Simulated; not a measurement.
Debugging cell relaxations under several functionals of KCoF₃, space group Pm-3m (unnamed code through its Python package).

Script `lattice.py`:
```python
'''Relaxed cell of KCoF3 under several functionals.'''

import dft as az
import numpy as np

def edges_and_angles(cell):
    cell = np.asarray(cell)
    a, b, c = np.linalg.norm(cell, axis=1)
    cosines = cell[1] @ cell[2] / (b * c), cell[0] @ cell[2] / (a * c), cell[0] @ cell[1] / (a * b)
    return (a, b, c, *np.degrees(np.arccos(cosines)))

lattice = az.Lattice.of(
    (4.071, 0.0, 0.0),
    (0.0, 4.071, 0.0),
    (0.0, 0.0, 4.071),
)
sites = [
    ('K', (0.0, 0.0, 0.0)),
    ('Co', (0.5, 0.5, 0.5)),
    ('F', (0.0, 0.5, 0.5)),
    ('F', (0.5, 0.0, 0.5)),
    ('F', (0.5, 0.5, 0.0)),
]
crystal = az.Crystal(lattice=lattice)
for symbol, position in sites:
    crystal = crystal.atom(symbol, position)
crystal = crystal.moments(Co=1.8)

model = (
    crystal.calculation()
    .occupations('fermi_dirac', width=0.05)
    .kpoints(6, 6, 6)
    .basis(38 * az.Ry)
    .relax(cell=True, force_tolerance=0.01, max_steps=30)
)

levels = [('blyp', 'd3bj'), ('lda', 'none'), ('pbesol', 'd3bj')]
print('level            a       b       c    alpha   beta  gamma  V/atom  steps')
for name, dispersion in levels:
    seen = []
    run = model.functional(name, dispersion=dispersion).session().plan()
    res = run.execute(on_event=lambda e: seen.append(e) if e['event'] == 'relax_step' else None)
    cell = res.lattice.cell_ang
    label = name if dispersion == 'none' else f'{name}+{dispersion}'
    print('{:13s} {:7.4f} {:7.4f} {:7.4f} {:6.2f} {:6.2f} {:6.2f}'.format(label, *edges_and_angles(cell)), f'{abs(np.linalg.det(cell)) / len(res.lattice.sites):7.3f} {len(seen):5d}')
```

```console
$ python lattice.py
level            a       b       c    alpha   beta  gamma  V/atom  steps
Traceback (most recent call last):
  File "lattice.py", line 41, in <module>
    run = model.functional(name, dispersion=dispersion).session().plan()
          ~~~~~~~~~~~~~~~~~~~~~~~~~~~~~~~~~~~~~~~~~~~~~~~~~~~~~^^
  ...
dft.RefusalError: inconsistent input (magnetization.spin_polarized): false but per-atom `spin:`, `per_species`, `initial_magnetization`, `magnetic_field`, or `spin_locking` is set
$ echo $?
1
```
(Library frames cut from the traceback.)

Why does it end like this?

The fault: starting moments are set with no spin treatment. The correction:

The script, `lattice.py`:
```python
'''Relaxed cell of KCoF3 under several functionals.'''

import dft as az
import numpy as np

def edges_and_angles(cell):
    cell = np.asarray(cell)
    a, b, c = np.linalg.norm(cell, axis=1)
    cosines = cell[1] @ cell[2] / (b * c), cell[0] @ cell[2] / (a * c), cell[0] @ cell[1] / (a * b)
    return (a, b, c, *np.degrees(np.arccos(cosines)))

lattice = az.Lattice.of(
    (4.071, 0.0, 0.0),
    (0.0, 4.071, 0.0),
    (0.0, 0.0, 4.071),
)
sites = [
    ('K', (0.0, 0.0, 0.0)),
    ('Co', (0.5, 0.5, 0.5)),
    ('F', (0.0, 0.5, 0.5)),
    ('F', (0.5, 0.0, 0.5)),
    ('F', (0.5, 0.5, 0.0)),
]
crystal = az.Crystal(lattice=lattice)
for symbol, position in sites:
    crystal = crystal.atom(symbol, position)
crystal = crystal.moments(Co=1.8)

model = (
    crystal.calculation()
    .occupations('fermi_dirac', width=0.05)
    .kpoints(6, 6, 6)
    .spin(az.SpinTreatment.COLLINEAR)
    .basis(38 * az.Ry)
    .relax(cell=True, force_tolerance=0.01, max_steps=30)
)

levels = [('blyp', 'd3bj'), ('lda', 'none'), ('pbesol', 'd3bj')]
print('level            a       b       c    alpha   beta  gamma  V/atom  steps')
for name, dispersion in levels:
    seen = []
    run = model.functional(name, dispersion=dispersion).session().plan()
    res = run.execute(on_event=lambda e: seen.append(e) if e['event'] == 'relax_step' else None)
    cell = res.lattice.cell_ang
    label = name if dispersion == 'none' else f'{name}+{dispersion}'
    print('{:13s} {:7.4f} {:7.4f} {:7.4f} {:6.2f} {:6.2f} {:6.2f}'.format(label, *edges_and_angles(cell)), f'{abs(np.linalg.det(cell)) / len(res.lattice.sites):7.3f} {len(seen):5d}')
```

With that change:

Output of `python lattice.py`:
```text
level            a       b       c    alpha   beta  gamma  V/atom  steps
blyp+d3bj      4.0869  4.0869  4.0869  90.00  90.00  90.00  13.653     4
lda            3.9510  3.9510  3.9510  90.00  90.00  90.00  12.335     5
pbesol+d3bj    4.0045  4.0045  4.0045  90.00  90.00  90.00  12.844     5
```

Caveats:
- Other magnetic orders than the one started from may lie lower.
- Forces vanish by symmetry, so the ions can't move, and the end may be a saddle.
- BLYP and dispersion corrections can be off by several per cent in the lattices of metals, and by several GPa in the pressure at a fixed cell.
- The mesh is modest for a metal, so energies can be off by several to tens of meV an atom and pressures by half a GPa or more; differences at equal mesh fare better.
- With one magnetic atom the cell can hold only ferromagnetic order.
- Without a Hubbard U or exact exchange, semilocal functionals often make such 3d compounds metallic or too weakly gapped.
- The structure is a deposited one; some such entries were measured under pressure or heat, so a shift against it needn't be the functional's error alone.
- Timing: 95 s on 1 thread of Arm Neoverse V1, on a shared host, peak memory 0.52 GiB.
